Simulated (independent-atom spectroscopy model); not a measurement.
# As₂PbO₆: electron backscattering and penetration

Material: As₂PbO₆, density 6.574 g/cm³ (from a DFT-relaxed cell). Monte Carlo simulation with 6000 electron tracks, free-atom Dirac elastic cross sections and the Joy-Luo stopping power; no straggling, secondaries or channelling.

Beam tilt 30° from the normal.

```tsv
beam (keV)	backscatter coefficient	mean exit energy / beam energy	depth holding 99 % of tracks (nm)	median deposition depth (nm)	radius holding 90 % of exits (nm)
3	0.34	0.70	75	22	38
15	0.39	0.73	890	260	490
30	0.40	0.74	2700	790	1500
```

Run: 1.3 s of CPU time on 1 thread of Intel(R) Xeon(R) Processor @ 2.60GHz (shared host), peak memory 0.87 GiB.
